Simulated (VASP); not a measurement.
# Mg3Sb2 (P-3m1) in VASP: further runs

The runs below take Mg3Sb2 through band structure, with TPSS, revTPSS, MS2.

All numbers are computed with VASP 6.6.1; they aren't measurements. Logs are shortened: lines on timing, memory, paths and dates and some standing lists are left out, and cuts for length are marked.

## (1) Starting point

It takes space group P-3m1 (No. 164, trigonal). Conventional cell: a = 4.582 Å, b = 4.582 Å, c = 7.244 Å, α = 90.00°, β = 90.00°, γ = 120.00°. Around Sb (site symmetry 3m) lie 7 Mg at 2.82 to 3.15 Å. Mg (site symmetry -3m) has 6 Sb at 3.15 Å as nearest neighbours. Around Mg (site symmetry 3m) lie 4 Sb at 2.82 to 2.86 Å.

## (2) Band structure, TPSS

The input, INCAR:

```
  PREC = Accurate
  ENCUT = 520
  EDIFF = 1E-7
  ISMEAR = -1
  SIGMA = 0.05
  LREAL = False
  LASPH = True
  NELM = 80
  ALGO = Normal
  ISIF = 2
  LWAVE = False
  LCHARG = False
  METAGGA = TPSS
  LMIXTAU = True
  NBANDS = 16
```

The input, KPOINTS:

```
Automatic mesh
0
Gamma
  7 7 4
```

The input, POSCAR:

```
Mg3Sb2
1.0
    4.5820000000      0.0000000000      0.0000000000
   -2.2910000000      3.9681284001      0.0000000000
    0.0000000000      0.0000000000      7.2440000000
Sb Mg
2 3
Direct
    0.6666666667      0.3333333333      0.7650000000
    0.3333333333      0.6666666667      0.2350000000
    0.0000000000      0.0000000000      0.0000000000
    0.6666666667      0.3333333333      0.3700000000
    0.3333333333      0.6666666667      0.6300000000
```

The input, KPOINTS_OPT:

```
path GMKGALHA,LM,KH
15
line-mode
reciprocal
 0.0000000000  0.0000000000  0.0000000000  G
 0.5000000000  0.0000000000  0.0000000000  M

 0.5000000000  0.0000000000  0.0000000000  M
 0.3333333333  0.3333333333  0.0000000000  K

 0.3333333333  0.3333333333  0.0000000000  K
 0.0000000000  0.0000000000  0.0000000000  G

 0.0000000000  0.0000000000  0.0000000000  G
 0.0000000000  0.0000000000  0.5000000000  A

 0.0000000000  0.0000000000  0.5000000000  A
 0.5000000000  0.0000000000  0.5000000000  L

 0.5000000000  0.0000000000  0.5000000000  L
 0.3333333333  0.3333333333  0.5000000000  H

 0.3333333333  0.3333333333  0.5000000000  H
 0.0000000000  0.0000000000  0.5000000000  A

 0.5000000000  0.0000000000  0.5000000000  L
 0.5000000000  0.0000000000  0.0000000000  M

 0.3333333333  0.3333333333  0.0000000000  K
 0.3333333333  0.3333333333  0.5000000000  H
```

Potentials or basis: VASP PAW PBE potentials, release 64 (Sb, Mg).

Command:

```
cat potpaw_PBE.64/Sb/POTCAR potpaw_PBE.64/Mg/POTCAR > POTCAR
mpirun -np 1 vasp_std > vasp.out
```

OUTCAR:

```text
PREC = Accurate
   ENCUT = 520
   EDIFF = 1E-7
   ISMEAR = -1
   LREAL = False
   LASPH = True
   NELM = 80
   ISIF = 2
   METAGGA = TPSS

 ion  position               nearest neighbor table
   1  0.667  0.333  0.765-   5 2.82   5 2.82   5 2.82   4 2.86   3 3.15   3 3.15   3 3.15
   2  0.333  0.667  0.235-   4 2.82   4 2.82   4 2.82   5 2.86   3 3.15   3 3.15   3 3.15
   3  0.000  0.000  0.000-   1 3.15   2 3.15   2 3.15   1 3.15   1 3.15   2 3.15
   4  0.667  0.333  0.370-   2 2.82   2 2.82   2 2.82   1 2.86   5 3.25   5 3.25   5 3.25
   5  0.333  0.667  0.630-   1 2.82   1 2.82   1 2.82   2 2.86   4 3.25   4 3.25   4 3.25

  LATTYP: Found a hexagonal cell.
 ALAT       =     4.5820000000
 C/A-ratio  =     1.5809690092

  Lattice vectors:

 A1 = (   4.5820000000,   0.0000000000,   0.0000000000)
 A2 = (  -2.2910000000,   3.9681284001,   0.0000000000)
 A3 = (   0.0000000000,   0.0000000000,   7.2440000000)

Analysis of symmetry for initial positions (statically):
=====================================================================
 Subroutine PRICEL returns:
 Original cell was already a primitive cell.

 Routine SETGRP: Setting up the symmetry group for a
 hexagonal supercell.

 Subroutine GETGRP returns: Found 12 space group operations
 (whereof 12 operations were pure point group operations)
 out of a pool of 24 trial point group operations.

The static configuration has the point symmetry D_3d.

Analysis of symmetry for dynamics (positions and initial velocities):
=====================================================================
 Subroutine PRICEL returns:
 Original cell was already a primitive cell.

 Routine SETGRP: Setting up the symmetry group for a
 hexagonal supercell.

 Subroutine GETGRP returns: Found 12 space group operations
 (whereof 12 operations were pure point group operations)
 out of a pool of 24 trial point group operations.

The dynamic configuration has the point symmetry D_3d.

 Subroutine INISYM returns: Found 12 space group operations
 (whereof 12 operations are pure point group operations),
 and found     1 'primitive' translations

----------------------------------------------------------------------------------------

                                     Primitive cell

  volume of cell :     131.7101

  direct lattice vectors                    reciprocal lattice vectors
     4.582000000  0.000000000  0.000000000     0.218245308  0.126003987  0.000000000
    -2.291000000  3.968128400  0.000000000     0.000000000  0.252007974  0.000000000
     0.000000000  0.000000000  7.244000000     0.000000000  0.000000000  0.138045279

  length of vectors
     4.582000000  4.582000000  7.244000000     0.252007974  0.252007974  0.138045279

  position of ions in fractional coordinates (direct lattice)
     0.666666667  0.333333333  0.765000000
     0.333333333  0.666666667  0.235000000
     0.000000000  0.000000000  0.000000000
     0.666666667  0.333333333  0.370000000
     0.333333333  0.666666667  0.630000000

  ion indices of the primitive-cell ions
   primitive index   ion index
                 1           1
                 2           2
                 3           3
                 4           4
                 5           5

----------------------------------------------------------------------------------------

 KPOINTS: Automatic mesh

Automatic generation of k-mesh.
 Grid dimensions read from file:
 generate k-points for:    7    7    4

 Generating k-lattice:

  Cartesian coordinates                     Fractional coordinates (reciprocal lattice)
     0.031177901  0.018000570  0.000000000     0.142857143  0.000000000  0.000000000
     0.000000000  0.036001139  0.000000000     0.000000000  0.142857143  0.000000000
     0.000000000  0.000000000  0.034511320     0.000000000  0.000000000  0.250000000

  Length of vectors
     0.036001139  0.036001139  0.034511320

  Shift w.r.t. Gamma in fractional coordinates (k-lattice)
     0.000000000  0.000000000  0.000000000

 Subroutine IBZKPT returns following result:
 ===========================================

 Found     28 irreducible k-points:

 Following reciprocal coordinates:
            Coordinates               Weight
  0.000000  0.000000  0.000000      1.000000
  0.142857 -0.000000  0.000000      6.000000
  0.285714 -0.000000  0.000000      6.000000
  0.428571 -0.000000  0.000000      6.000000
  0.142857  0.142857  0.000000      6.000000
  0.285714  0.142857  0.000000     12.000000
[... 16 lines left out ...]
  0.285714 -0.000000  0.500000      6.000000
  0.428571 -0.000000  0.500000      6.000000
 [... further k-points ...]
   k-points           NKPTS =     28   k-points in BZ     NKDIM =     28   number of bands    NBANDS=     16
   number of dos      NEDOS =    301   number of ions     NIONS =      5
   total plane-waves  NPLWV =  69984
   dimension x,y,z NGX =    36 NGY =   36 NGZ =   54
   dimension x,y,z NGXF=    72 NGYF=   72 NGZF=  108
   ions per type =               2   3
   NGX,Y,Z   is equivalent  to a cutoff of  13.06, 13.06, 12.39 a.u.
   NGXF,Y,Z  is equivalent  to a cutoff of  26.12, 26.12, 24.79 a.u.
 SYSTEM =  unknown system
   PREC   = accura    normal or accurate (medium, high low for compatibility)
   ISTART =      0    job   : 0-new  1-cont  2-samecut
   ICHARG =      2    charge: 1-file 2-atom 10-const
   ISPIN  =      1    spin polarized calculation?
   LNONCOLLINEAR =      F non collinear calculations
   LSORBIT =      F    spin-orbit coupling
   LASPH  =      T    aspherical Exc in radial PAW
   ENCUT  =  520.0 eV  38.22 Ry    6.18 a.u.   8.52  8.52 13.47*2*pi/ulx,y,z
   NELM   =     80;   NELMIN=  2; NELMDL= -5     # of ELM steps
   EDIFF  = 0.1E-06   stopping-criterion for ELM
   LREAL  =      F    real-space projection
   EDIFFG = 0.1E-05   stopping-criterion for IOM
   NSW    =      0    number of steps for IOM
   IBRION =     -1    ionic relax: 0-MD 1-quasi-New 2-CG
   NFREE  =      0    steps in history (QN), initial steepest desc. (CG)
   ISIF   =      2    stress and relaxation
   ISYM   =      2    0-nonsym 1-usesym 2-fastsym
   POTIM  = 0.5000    time-step for ionic-motion
   TEBEG  =    0.0;   TEEND  =   0.0 temperature during run
   PSTRESS=    0.0 pullay stress
   NELECT =      16.0000    total number of electrons
   NUPDOWN=      -1.0000    fix difference up-down
   EMIN   =  10.00;   EMAX   =-10.00  energy-range for DOS
   EFERMI =   0.00;   METHOD = LEGACY
   ISMEAR =    -1;   SIGMA  =   0.05  broadening in eV -4-tet -1-fermi 0-gaus
   EFERMI_NEDOS =   21; number of points for ismear=-14 and -15
   IALGO  =     38    algorithm
   IMIX   =      4    mixing-type and parameters
     AMIX     =   0.40;   BMIX     =  1.00
     AMIX_MAG =   1.60;   BMIX_MAG =  1.00
  volume/ion in A,a.u.               =      26.34       177.76
  Fermi-wavevector in a.u.,A,eV,Ry     =   0.810790  1.532171  8.944205  0.657381
  Thomas-Fermi vector in A             =   1.920030
   LORBIT       =      0    0 simple, 1 ext, 2 COOP (PROOUT), +10 PAW based schemes
   METAGGA = TPSS    functional components
   LHFCALC =     F    Hartree Fock is set to
   AEXX    =    0.0000 exact exchange contribution
   IVDW    =     0    specifies the selected vdW correction
   LEPSILON=     F    determine dielectric tensor
   LRPA    =     F    only Hartree local field effects (RPA)
 non-spin polarized calculation
  energy-cutoff  :      520.00
  volume of cell :      131.71
 maximum number of plane-waves:      3591
 NGX is ok and might be reduce to    36
   NGX = 17   NGY = 17   NGZ = 27

 number of electron      15.9999999 magnetization

 Free energy of the ion-electron system (eV)
  ---------------------------------------------------
  ext. energy  EPLUGINS =         0.00000000
  ---------------------------------------------------
  free energy    TOTEN  =       -42.25194052 eV

  energy without entropy =      -42.25180136  energy(sigma->0) =      -42.25187094

 E-fermi :   4.5210     XC(G=0):  -8.8729

 val. band max:        4.3181154888   @ k =   0.0000   0.0000   0.0000
 cond. band min:       4.8356512034   @ k =   0.2857   0.2857   0.0000
 fundamental gap:      0.5175357147
 Fermi energy:         4.5209735306

 k-point     1 :       0.0000    0.0000    0.0000
  band No.  band energies     occupation
      1      -5.9887      2.00000
      2      -4.7535      2.00000
      3      -0.5320      2.00000
      4       3.2726      2.00000
      5       3.2726      2.00000
      6       3.9862      1.99995
[... 8 lines left out ...]
     15       8.6541      0.00000
     16       9.6040      0.00000

 k-point     2 :       0.1429   -0.0000    0.0000
  band No.  band energies     occupation
      1      -5.8490      2.00000
      2      -4.6725      2.00000
      3      -0.3549      2.00000
      4       2.1789      2.00000
      5       2.9283      2.00000
      6       2.9608      2.00000
[... 8 lines left out ...]
     15       8.5968      0.00000
     16       9.0508      0.00000

 k-point     3 :       0.2857   -0.0000    0.0000
  band No.  band energies     occupation
      1      -5.4661      2.00000
      2      -4.5010      2.00000
      3       0.1470      2.00000
      4       0.7449      2.00000
      5       1.6328      2.00000
      6       2.4263      2.00000
[... 8 lines left out ...]
     15       9.3969      0.00000
     16       9.5505      0.00000

 k-point     4 :       0.4286   -0.0000    0.0000
  band No.  band energies     occupation
      1      -5.0017      2.00000
      2      -4.4483      2.00000
      3      -0.1417      2.00000
      4       0.7500      2.00000
      5       0.9400      2.00000
      6       2.1303      2.00000
[... 8 lines left out ...]
     15      10.5580      0.00000
     16      10.8969      0.00000

 k-point     5 :       0.1429    0.1429    0.0000
  band No.  band energies     occupation
      1      -5.5863      2.00000
      2      -4.5442      2.00000
      3      -0.0105      2.00000
      4       1.3539      2.00000
      5       1.5823      2.00000
      6       2.7072      2.00000
[... 8 lines left out ...]
     15       9.3028      0.00000
     16       9.8553      0.00000

 k-point     6 :       0.2857    0.1429    0.0000
  band No.  band energies     occupation
      1      -5.1446      2.00000
      2      -4.4283      2.00000
      3       0.2755      2.00000
      4       0.6791      2.00000
      5       0.9215      2.00000
      6       1.8567      2.00000
[... 8 lines left out ...]
     15       9.9715      0.00000
     16      10.5499      0.00000
[... 267 lines left out ...]
 k-point    21 :       0.0000    0.0000    0.5000
  band No.  band energies     occupation
      1      -5.4942      2.00000
      2      -5.4787      2.00000
      3       1.3230      2.00000
      4       1.3904      2.00000
      5       3.5406      2.00000
      6       3.5406      2.00000
[... 8 lines left out ...]
     15       8.4226      0.00000
     16       8.9765      0.00000

 k-point    22 :       0.1429   -0.0000    0.5000
  band No.  band energies     occupation
      1      -5.3697      2.00000
      2      -5.3586      2.00000
      3       1.2432      2.00000
      4       1.2949      2.00000
      5       2.8437      2.00000
      6       2.9302      2.00000
[... 8 lines left out ...]
     15       9.1326      0.00000
     16       9.4010      0.00000

 k-point    23 :       0.2857   -0.0000    0.5000
  band No.  band energies     occupation
      1      -5.0512      2.00000
      2      -5.0430      2.00000
      3       0.4602      2.00000
      4       0.6778      2.00000
      5       2.3666      2.00000
      6       2.6858      2.00000
[... 8 lines left out ...]
     15       9.7881      0.00000
     16       9.9505      0.00000

 k-point    24 :       0.4286   -0.0000    0.5000
  band No.  band energies     occupation
      1      -4.7414      2.00000
      2      -4.7143      2.00000
      3      -0.3397      2.00000
      4      -0.1138      2.00000
      5       2.6387      2.00000
      6       2.6602      2.00000
[... 8 lines left out ...]
     15      10.3128      0.00000
     16      10.5312      0.00000

 [... further k-points ...]

------------------------ aborting loop because EDIFF is reached ----------------------------------------

  FORCE on cell =-STRESS in cart. coord.  units (eV):
  Direction    XX          YY          ZZ          XY          YZ          ZX
  --------------------------------------------------------------------------------------
  -------------------------------------------------------------------------------------
  Total        0.4029196      0.4029196      0.9787556      0.0000000      0.0000000      0.0000000
  in kB        4.9012828      4.9012828     11.9059919      0.0000000      0.0000000      0.0000000
  external PRESSURE =       7.2361859 kB  Pullay stress =       0.0000000 kB

 VOLUME and BASIS-vectors are now :
 -----------------------------------------------------------------------------
  energy-cutoff  :      520.00
  volume of cell :      131.71
      direct lattice vectors                 reciprocal lattice vectors
     4.582000000  0.000000000  0.000000000     0.218245308  0.126003987  0.000000000
    -2.291000000  3.968128400  0.000000000     0.000000000  0.252007974  0.000000000
     0.000000000  0.000000000  7.244000000     0.000000000  0.000000000  0.138045279

 POSITION                                       TOTAL-FORCE (eV/Angst)
 -----------------------------------------------------------------------------------
      2.29100      1.32271      5.54166         0.000000      0.000000      0.486660
     -0.00000      2.64542      1.70234         0.000000      0.000000     -0.486660
      0.00000      0.00000      0.00000         0.000000      0.000000      0.000000
      2.29100      1.32271      2.68028        -0.000000     -0.000000     -0.176121
     -0.00000      2.64542      4.56372         0.000000      0.000000      0.176121
 -----------------------------------------------------------------------------------
    total drift:                               -0.000000     -0.000000      0.000000

  FREE ENERGIE OF THE ION-ELECTRON SYSTEM (eV)
  ---------------------------------------------------
  free  energy   TOTEN  =       -42.2519405247 eV

  energy  without entropy=      -42.2518013595  energy(sigma->0) =      -42.25187094
```

Wall time 7.2 min (1 thread of Intel Xeon Platinum 8488C (Sapphire Rapids), shared host); peak memory 0.33 GiB.

Results:

```yaml
Free_energy: -42.2519 eV
Pressure: 0.7 GPa
Largest_force: 0.487 eV/Å
Band_gap_on_the_k_mesh: 0.52 eV, indirect (least direct gap 1.40 eV)
Band_gap_along_the_path: 0.35 eV, indirect (least direct gap 1.40 eV)
```

Forces on the atoms (eV/Å):
```
Sb   0.000  0.000  0.487
Sb   0.000  0.000 -0.487
Mg   0.000  0.000  0.000
Mg   0.000  0.000 -0.176
Mg   0.000  0.000  0.176
```

Stress tensor (GPa, compression positive):
```
0.49 0.00 0.00
0.00 0.49 0.00
0.00 0.00 1.19
```

Levels at the corners of the path, in eV from the valence-band top:
```
point  band 6  band 7  band 8  band 9  band 10  band 11
    Γ   -0.33   -0.33    0.00    1.40     1.51     3.29
    M   -2.23   -2.15   -0.84    0.67     2.14     2.22
    M   -2.23   -2.15   -0.84    0.67     2.14     2.22
    K   -2.48   -2.48   -2.46    0.35     4.28     4.69
    K   -2.48   -2.48   -2.46    0.35     4.28     4.69
    Γ   -0.33   -0.33    0.00    1.40     1.51     3.29
    Γ   -0.33   -0.33    0.00    1.40     1.51     3.29
    A   -0.78   -0.62   -0.62    2.00     2.19     3.00
    A   -0.78   -0.62   -0.62    2.00     2.19     3.00
    L   -1.66   -1.59   -1.48    0.69     1.42     2.01
    L   -1.66   -1.59   -1.48    0.69     1.42     2.01
    H   -3.37   -0.94   -0.94    2.08     2.08     2.66
    H   -3.37   -0.94   -0.94    2.08     2.08     2.66
    A   -0.78   -0.62   -0.62    2.00     2.19     3.00
    L   -1.66   -1.59   -1.48    0.69     1.42     2.01
    M   -2.23   -2.15   -0.84    0.67     2.14     2.22
    K   -2.48   -2.48   -2.46    0.35     4.28     4.69
    H   -3.37   -0.94   -0.94    2.08     2.08     2.66
```

Caveat: the PAW data sets were made with another functional, which shifts forces and pressure a little; spin-orbit coupling is left out, which moves the levels of the heavy elements; the mesh misses the band edges, which the band path finds closer together. TPSS opens gaps a little over a GGA but as a rule still falls short of measured ones.

## (3) Band structure, revTPSS

The input, INCAR:

```
ALGO = Normal
EDIFF = 1E-6
ENCUT = 520
ISIF = 2
ISMEAR = -1
LASPH = True
LCHARG = False
LMIXTAU = True
LREAL = False
LWAVE = False
METAGGA = RTPSS
NBANDS = 16
NELM = 100
PREC = Accurate
SIGMA = 0.05
```

The input, KPOINTS:

```
k-points
0
Gamma
  7 7 4
```

POSCAR is that of step 2.

Changes to KPOINTS_OPT since step 2:

```diff
@@ -1,3 +1,3 @@
 path GMKGALHA,LM,KH
-15
+20
 line-mode
```

Potentials or basis: VASP PAW PBE potentials, release 64 (Sb, Mg).

Command:

```
cat potpaw_PBE.64/Sb/POTCAR potpaw_PBE.64/Mg/POTCAR > POTCAR
mpirun -np 1 vasp_std > vasp.out
```

Wall time 7.6 min (1 thread of Intel Xeon Platinum 8488C (Sapphire Rapids), shared host); peak memory 0.33 GiB.

Results (log left out):

- Free energy: 18.0289 eV
- Pressure: 0.1 GPa
- Largest force: 0.485 eV/Å
- Band gap on the k mesh: 0.48 eV, indirect (least direct gap 1.39 eV)
- Band gap along the path: 0.31 eV, indirect (least direct gap 1.39 eV)

Forces in eV/Å, atoms in the order of the input:
```
Sb   0.000  0.000  0.485
Sb   0.000  0.000 -0.485
Mg   0.000  0.000  0.000
Mg   0.000  0.000 -0.162
Mg   0.000  0.000  0.162
```

Stress tensor (GPa, compression positive):
```
-0.10  0.00  0.00
 0.00 -0.10  0.00
 0.00  0.00  0.58
```

Levels at the corners of the path, in eV from the valence-band top:
```
point  band 4  band 5  band 6  band 7  band 8  band 9  band 10  band 11  band 12  band 13
    Γ   -1.05   -1.05   -0.33   -0.33    0.00    1.39     1.49     3.27     3.27     4.19
    M   -3.70   -3.17   -2.23   -2.16   -0.84    0.64     2.10     2.20     2.99     5.43
    M   -3.70   -3.17   -2.23   -2.16   -0.84    0.64     2.10     2.20     2.99     5.43
    K   -3.52   -3.52   -2.49   -2.49   -2.47    0.31     4.25     4.67     4.67     5.09
    K   -3.52   -3.52   -2.49   -2.49   -2.47    0.31     4.25     4.67     4.67     5.09
    Γ   -1.05   -1.05   -0.33   -0.33    0.00    1.39     1.49     3.27     3.27     4.19
    Γ   -1.05   -1.05   -0.33   -0.33    0.00    1.39     1.49     3.27     3.27     4.19
    A   -2.93   -0.78   -0.78   -0.62   -0.62    1.98     2.17     2.97     2.97     3.67
    A   -2.93   -0.78   -0.78   -0.62   -0.62    1.98     2.17     2.97     2.97     3.67
    L   -4.57   -1.70   -1.67   -1.59   -1.48    0.67     1.38     1.98     2.39     4.79
    L   -4.57   -1.70   -1.67   -1.59   -1.48    0.67     1.38     1.98     2.39     4.79
    H   -4.23   -3.82   -3.38   -0.94   -0.94    2.06     2.06     2.64     2.64     4.83
    H   -4.23   -3.82   -3.38   -0.94   -0.94    2.06     2.06     2.64     2.64     4.83
    A   -2.93   -0.78   -0.78   -0.62   -0.62    1.98     2.17     2.97     2.97     3.67
    L   -4.57   -1.70   -1.67   -1.59   -1.48    0.67     1.38     1.98     2.39     4.79
    M   -3.70   -3.17   -2.23   -2.16   -0.84    0.64     2.10     2.20     2.99     5.43
    K   -3.52   -3.52   -2.49   -2.49   -2.47    0.31     4.25     4.67     4.67     5.09
    H   -4.23   -3.82   -3.38   -0.94   -0.94    2.06     2.06     2.64     2.64     4.83
```

Caveat: the PAW data sets were made with another functional, which shifts forces and pressure a little; spin-orbit coupling is left out, which moves the levels of the heavy elements; the mesh misses the band edges, which the band path finds closer together.

(Part 1 of 2 ends here.)
